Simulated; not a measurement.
Trial inputs on ScCu

All trials start from this input:

```yaml
crystal:
  lattice:
    - [3.256, 0.0, 0.0]
    - [0.0, 3.256, 0.0]
    - [0.0, 0.0, 3.256]
  atoms:
    - { symbol: Sc, position: [0.5, 0.5, 0.5] }
    - { symbol: Cu, position: [0.0, 0.0, 0.0] }
basis:
  ecutwfc: 420
kpoints:
  mp_grid: { grid: [4, 4, 4] }
hamiltonian:
  xc: pbe
scf:
  occupations: { method: gaussian, width: 0.1 }
output:
  forces: true
  stress: true
  eigenvalues: true
```

Command:

```bash
dft run input.yaml --threads 1 --pin off --max-ram 1331MiB --backend cpu --events-out ev --progress --plain --runs-dir out
```

The run converges in 6 SCF iterations on 10 irreducible k-points: pressure 0.33 GPa, no gap.

Settings here are deliberately varied, not converged. Each trial's input is given as a difference from the reference's; energies are extrapolated to zero smearing where there is one, and pressure is positive in compression. Charged cells sit in a uniform background, and their pressures hang on that convention.

Trial 1:

```diff
+total_charge: -0.1
```

What does the program give?

The run converges in 7 SCF iterations on 10 irreducible k-points: pressure -1.60 GPa (with the neutralising background of the charged cell), no gap.

Trial 2 (strained):

```diff
 crystal:
   lattice:
-    - [3.256, 0.0, 0.0]
-    - [0.0, 3.256, 0.0]
-    - [0.0, 0.0, 3.256]
+    - [3.2580201083, -0.0103200472, -0.0063576743]
+    - [-0.0103200472, 3.2715338363, 0.0140798022]
+    - [-0.0063576743, 0.0140798022, 3.263952558]
 kpoints:
-  mp_grid: { grid: [4, 4, 4] }
+  mp_grid: { grid: [3, 1, 1] }
 scf:
+  mixing: { beta: 0.79, ndim: 6 }
+  initial_density: { chi_scale: 0, normalization: atom }
+  max_iter: 40
 output:
-  stress: true
+  stress: false
+  dos: { method: smearing }
```

How does this run end?

The run converges in 11 SCF iterations on 2 irreducible k-points: energy 1.35 eV per atom below the reference, no gap.

Trial 3:

```diff
 hamiltonian:
+  hubbard: { sites: [{ species: Sc, l: d, u_eff: 1.1 }] }
 scf:
-  occupations: { method: gaussian, width: 0.1 }
+  occupations: { method: tetrahedron_uncorrected }
+  convergence: { dr2_threshold: "1e-11 eV" }
```

What does the program give?

The run converges in 13 SCF iterations on 10 irreducible k-points: pressure 2.38 GPa, no gap. It warns that the printed bands weren't solved further after the SCF; that the count of filled bands differs between k-points. Under a U the state reached may not be the lowest.

Trial 4 (origin moved):

```diff
 crystal:
   atoms:
-    - { symbol: Sc, position: [0.5, 0.5, 0.5] }
-    - { symbol: Cu, position: [0.0, 0.0, 0.0] }
+    - { symbol: Sc, position: [0.735, 1.282, 0.908] }
+    - { symbol: Cu, position: [0.235, 0.782, 0.408] }
 basis:
-  ecutwfc: 420
+  ecutwfc: "30 Ry"
 hamiltonian:
-  xc: pbe
+  xc: pbesol
+  dispersion: d4
 scf:
+  mixing: { algorithm: msr1, preconditioner: local_kerker }
+  initial_density: { chi_scale: 0, normalization: atom }
+  max_iter: 94
```

What happens?

The run converges in 11 SCF iterations on 10 irreducible k-points: pressure -5.68 GPa, no gap. It warns that the cutoff lies under the recommended one, 420 eV for these potentials.

Trial 5:

```diff
 crystal:
   atoms:
-    - { symbol: Sc, position: [0.5, 0.5, 0.5] }
-    - { symbol: Cu, position: [0.0, 0.0, 0.0] }
+    - { symbol: Sc, position: [0.5, 0.5, 0.5], spin: 0.5 }
+    - { symbol: Cu, position: [0.0, 0.0, 0.0], spin: 0.5 }
-basis:
-  ecutwfc: 420
+basis: {}
 scf:
+  lower_state_search: "off"
+  mixing: { algorithm: broyden }
+  max_iter: 63
 output:
-  stress: true
+  stress: false
+  populations: true
+magnetization:
+  spin_polarized: true
```

What happens?

The run converges in 26 SCF iterations on 10 irreducible k-points: energy 5.14 meV per atom below the reference, no gap, cell moment 0.61 μB. It warns that the state wasn't tested for a lower one.

Trial 6:

```diff
 basis:
-  ecutwfc: 420
+  ecutwfc: 230
 scf:
+  mixing: { ndim: 2, preconditioner: ldos }
+  eigensolver: { real_solve: false }
+  max_iter: 54
```

How does this run end?

The run converges in 12 SCF iterations on 10 irreducible k-points: energy 3.04 eV per atom above the reference, pressure 6.20 GPa (unreliable at so low a cutoff), no gap. It warns that the cutoff lies under the recommended one, 420 eV for these potentials.

Trial 7:

```diff
 scf:
-  occupations: { method: gaussian, width: 0.1 }
+  occupations: { method: tetrahedron_uncorrected }
+magnetization:
+  spin_polarized: true
+  initial_magnetization: 1.0
```

What happens?

The run converges in 16 SCF iterations on 10 irreducible k-points: energy 44.3 meV per atom above the reference, pressure 0.97 GPa, no gap, cell moment 0.00 μB. It warns that the printed bands weren't solved further after the SCF; that the starting moments were lost.

Trial 8 (origin moved):

```diff
 crystal:
   atoms:
-    - { symbol: Sc, position: [0.5, 0.5, 0.5] }
-    - { symbol: Cu, position: [0.0, 0.0, 0.0] }
+    - { symbol: Sc, position: [1.056, 1.069, 1.002] }
+    - { symbol: Cu, position: [0.556, 0.569, 0.502] }
 basis:
-  ecutwfc: 420
+  ecutwfc: "13 Ha"
 hamiltonian:
-  xc: pbe
+  xc: rpbe
+  dispersion: d4
 scf:
+  mixing: { ndim: 1 }
+  max_iter: 100
```

How does this run end?

The run converges in 19 SCF iterations on 10 irreducible k-points: pressure -2.69 GPa, no gap. It warns that the cutoff lies under the recommended one, 420 eV for these potentials.

Wall times with 2 atoms in the input: PBE single point (6 runs), 0.84 to 6.3 s each; PBEsol+D4 single point, 2.4 s; RPBE+D4 single point, 2.6 s; PBE+U single point, 4 s. They ran on one thread (processor not recorded). Each time covers all that its run computed. The program was a development build.
